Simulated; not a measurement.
# Relaxing bromine (solid Br2 (Cmce))

These are results of DFT, r2SCAN, plane waves (500 eV) with PAW, scalar-relativistic, not measurements. The PAW files were generated under PBE, with cores re-solved for the functional.

k-point mesh 5×5×2, Fermi-Dirac smearing 0.05 eV, no spin polarisation. Cell and atoms relax.

Starting structure:

```
CELL_PARAMETERS angstrom
3.28360 -2.23390 0.00000
3.28360 2.23390 0.00000
0.00000 0.00000 8.69380
ATOMIC_POSITIONS crystal
Br 0.86100 0.13900 0.11140
Br 0.63900 0.36100 0.61140
Br 0.13900 0.86100 0.88860
Br 0.36100 0.63900 0.38860
```

Question: What cell does the relaxation end in?

Answer: Cmce with a = 7.112 Å, b = 4.255 Å, c = 8.770 Å; 33.17 Å³ per atom against 31.89 at the start (4.0 %).

Question: How much energy does the relaxation gain?

Answer: 12.9 meV per atom.

Path of the relaxation (the plane waves are chosen anew near the end, which can shift the energy a little):

```tsv
step	E − E(final) (meV/atom)	V (Å³/atom)	P (GPa)	max force (eV/Å)
0	12.92	31.886	1.04	0.411
1	4.39	32.452	0.31	0.081
2	1.95	33.007	-0.17	0.033
3	1.10	33.230	0.15	0.051
4	0.65	33.211	0.00	0.011
5	0.36	33.274	0.05	0.033
6	0.21	33.175	0.00	0.003
7	0.00	33.175	0.00	0.003
```

Timing: the r2SCAN relaxation behind this (4 atoms in its input) took 60 s (wall time) on one thread (processor not recorded). The program was a development build.
